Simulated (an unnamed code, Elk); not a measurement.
## unnamed-code LAPW against Elk on YN

```
Y N
1.0
     0.00000    2.43850    2.43850
     2.43850    0.00000    2.43850
     2.43850    2.43850    0.00000
Y N
1 1
Direct
  0.00000 0.00000 0.00000
  0.50000 0.50000 0.50000
```

Atom numbers follow the list: Y1, N2.

Conventional cell: a = 4.877 Å, b = 4.877 Å, c = 4.877 Å, α = 90.00°, β = 90.00°, γ = 90.00°. Y (atom 1) is surrounded by 6 N at 2.44 Å. N (atom 2) has 6 Y at 2.44 Å as nearest neighbours.

The cell is COD entry 9008768, as deposited and not checked against the literature; nothing was relaxed.

Methods: DFT, PBE, all-electron LAPW, scalar-relativistic (unnamed code); DFT, PBE, all-electron APW+lo, Dirac cores, scalar-relativistic bands (Elk 11.2.3 with local patches).

For LAPW: a Γ-centred 11×11×11 k mesh, Fermi–Dirac smearing of 0.03 eV, basis error target 1 meV/atom, no spin polarisation. Elk uses a Γ-centred 10×10×10 k mesh, Fermi–Dirac smearing of 0.0272 eV, R·Kmax = 8 on the mean sphere radius, lmax = 10.

Levels are in eV from the valence-band top of each run, named by the unnamed code's filling and matched by band index.

```tsv
quantity	unnamed code	Elk	difference
band gap (eV)	0.178	0.175	-0.003
third level below zero at L (0.500, 0.500, 0.500)	-4.084	-4.092	-0.008
highest filled level at L (0.500, 0.500, 0.500)	-2.267	-2.273	-0.006
lowest empty level at L (0.500, 0.500, 0.500)	5.738	5.746	+0.008
lowest empty level at Γ (0.000, 0.000, 0.000)	3.156	3.160	+0.004
third level below zero at U (0.625, 0.250, 0.625)	-2.192	-2.199	-0.007
highest filled level at U (0.625, 0.250, 0.625)	-1.316	-1.321	-0.005
lowest empty level at U (0.625, 0.250, 0.625)	2.465	2.470	+0.005
```

Task: How closely do the listed levels (all under 8 eV) agree, and where least?

Result: On average within 6 meV; the largest difference is 8 meV, for the lowest empty level at L (0.500, 0.500, 0.500). Mesh, smearing or basis can differ between the runs, so the differences give a measure of numerical error and don't rank the programs.

Wall time with 2 atoms in the input: unnamed code, 7.8 s, on one thread (processor not recorded). Time covers all that its run computed. The unnamed code was a development build.
